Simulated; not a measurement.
# LuP5 (P2_1/m): other levels of theory at one geometry

An exercise on one series of results from a longer session: the logs are not shown, and one member is left open.

Program: an electronic-structure code. Level of theory: DFT at several levels, plane waves, PAW. These are calculated values, not measurements.

2 further runs of the same task are left out: 2 that didn't finish.

## The structure to begin with

The structure is monoclinic, space group P2_1/m (No. 11). Conventional cell: a = 4.907 Å, b = 9.324 Å, c = 5.297 Å, α = 90.00°, β = 102.40°, γ = 90.00°. Lu (site symmetry m) is surrounded by 8 P at 2.87 to 2.99 Å. Around P (site symmetry m) lie 2 P at 2.22 Å and 2 Lu at 2.89 to 2.99 Å. Around P (site symmetry 1) lie 4 P at 2.18 to 2.91 Å and 1 Lu at 2.87 Å. P (site symmetry 1) is surrounded by 2 P at 2.18 to 2.22 Å and 2 Lu at 2.92 to 2.95 Å.

Coordinates:

```
Lu P
1.0
     4.90677    0.00000    0.00336
     0.00000    9.32418    0.00000
    -1.14076    0.00000    5.17236
Lu P
2 10
Direct
  0.00074 0.75000 0.34582
  0.99926 0.25000 0.65418
  0.26784 0.75000 0.88814
  0.73216 0.25000 0.11186
  0.61684 0.59401 0.95745
  0.38316 0.09401 0.04255
  0.38316 0.40599 0.04255
  0.61684 0.90599 0.95745
  0.71852 0.52794 0.59410
  0.28148 0.02794 0.40590
  0.28148 0.47206 0.40590
  0.71852 0.97206 0.59410
```

An earlier run at PBE left this cell at 19.723 Å³/atom and -0.01 GPa (6×4×6 mesh), mesh gap 0.18 eV.

Levels to run: PBE+SOC; r²SCAN; PBEsol; LDA. Hardware: 4 threads of Arm Neoverse V1, shared host.

Set-up of the first run:

The input, input.yaml:

```yaml
crystal:
  lattice:
    - [4.9067685892, 0.0, 0.0033605986]
    - [0.0, 9.3241808683, 0.0]
    - [-1.1407639301, 0.0, 5.172360996]
  atoms:
    - { symbol: Lu, position: [1.0007406336, 0.75, 0.3458151647] }
    - { symbol: Lu, position: [-0.0007406336, 0.25, 0.6541848353] }
    - { symbol: P, position: [0.267835963, 0.75, 0.8881386999] }
    - { symbol: P, position: [0.732164037, 0.25, 0.1118613001] }
    - { symbol: P, position: [0.616841613, 0.5940133813, 0.957445254] }
    - { symbol: P, position: [0.383158387, 0.0940133813, 0.042554746] }
    - { symbol: P, position: [0.383158387, 0.4059866187, 0.042554746] }
    - { symbol: P, position: [0.616841613, 0.9059866187, 0.957445254] }
    - { symbol: P, position: [0.7185179942, 0.5279401497, 0.5941031258] }
    - { symbol: P, position: [0.2814820058, 0.0279401497, 0.4058968742] }
    - { symbol: P, position: [0.2814820058, 0.4720598503, 0.4058968742] }
    - { symbol: P, position: [0.7185179942, 0.9720598503, 0.5941031258] }
basis:
  ecutwfc: 420
  ecutrho_ratio: 4
kpoints:
  mp_grid: { grid: [6, 4, 6] }
hamiltonian:
  xc: pbe
scf:
  occupations: { method: gaussian, width: 0.05 }
output:
  forces: true
  stress: true
  eigenvalues: true
  populations: true
  hubbard: { sites: [{ species: Lu, l: f }] }
  dos: { projected: true, de: 0.02 }
  write_density: true
  write_potential: true
  elf: true
  volumetric_format: npy
magnetization:
  noncollinear: true
  spin_orbit: true
```

Launch:

```bash
$ dft run input.yaml --threads 4 --pin off --max-ram 8192MiB --backend cpu --events-out ev --progress --plain --runs-dir out
```

Among the steps run: PBE+SOC; r²SCAN; PBEsol; LDA.

One of the session's tables, all rows but one given; the rest of the session is left out.

| level | gap on the mesh (eV) | pressure (GPa) |
| --- | --- | --- |
| PBE | 0.18 | 0.0 |
| LDA | 0.11 | -5.0 |
| PBEsol | ? | ? |
| PBE+SOC | 0.17 | -0.1 |
| r²SCAN | 0.36 | -1.0 |

Q: Estimate the row for PBEsol from the others.

The run gave: gap on the mesh (eV): 0.12; pressure (GPa): -3.1. In the column «gap on the mesh (eV)» it lies between LDA (0.11) and PBE+SOC (0.17).

The pressure runs from -5.0 GPa (LDA) to 0.0 GPa (PBE); a negative pressure means that level wants a smaller cell, a positive one a larger cell. The gap is widest with r²SCAN (0.36 eV) and narrowest with LDA (0.11 eV). Total energies of different levels have different zeros and can't be compared.

Wall-clock times with 12 atoms in the input: PBEsol single point, 26 s; LDA single point, 26 s; r2SCAN single point, 59 s; PBE single point, 1.7 min; PBE single point with spin-orbit coupling, 4.6 min. They ran on 4 threads of Arm Neoverse V1. This isn't a like-for-like benchmark. The machines were shared, and the program was a development build.
